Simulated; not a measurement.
TaGa₃: do energies and stresses tell the same story?

Theory: DFT PBE, scalar-relativistic, plane waves, PAW.

Settings: cutoff 420 eV, Γ-centred mesh 16×16×16 on the computed 4-atom cell, Gaussian smearing of 0.10 eV; no spin polarisation.

Relaxed cell: I4/mmm, a = 3.829 Å, b = 3.829 Å, c = 8.756 Å, α = 90.00°, β = 90.00°, γ = 90.00°, 4 atoms in the primitive cell. Whether it is the stable form of this composition wasn't checked.

Energies at zero smearing and pressures from the stress tensor, at volumes with shape and atoms relaxed:
```tsv
V (Å³/atom)	E − E(first) (meV/atom)	P (GPa)
15.086	0.00	8.98
15.567	-19.42	4.11
16.048	-25.43	0.01
16.530	-20.07	-3.45
17.011	-5.14	-6.36
```

Task: Check P = −dE/dV between neighbouring volumes, and get the bulk modulus from the pressures alone.

Result: With 1 eV/Å³ = 160.2 GPa:
| middle V (Å³/atom) | −ΔE/ΔV (GPa) | mean P (GPa) |
| --- | --- | --- |
| 15.326 | 6.464 | 6.549 |
| 15.808 | 2.001 | 2.062 |
| 16.289 | -1.787 | -1.720 |
| 16.771 | -4.967 | -4.905 |

The two differ by 0.09 GPa at most. The mean of two end pressures misses the average over a step by about ΔV² P″/12, up to 0.07 GPa here; with that taken off 0.02 GPa remains. Around V = 16.048 Å³/atom, the two neighbours give B = −V ΔP/ΔV = 16.048 × 7.56 / 0.963 = 126.1 GPa, against B0 = 125.5 GPa from the Birch–Murnaghan fit of the energies.

Spin–orbit coupling is left out, which can shift energies with elements as heavy as these.

Cost: 6 runs of about 17 core-minutes in all, on AMD EPYC 7R43 (Zen 3) (shared hosts).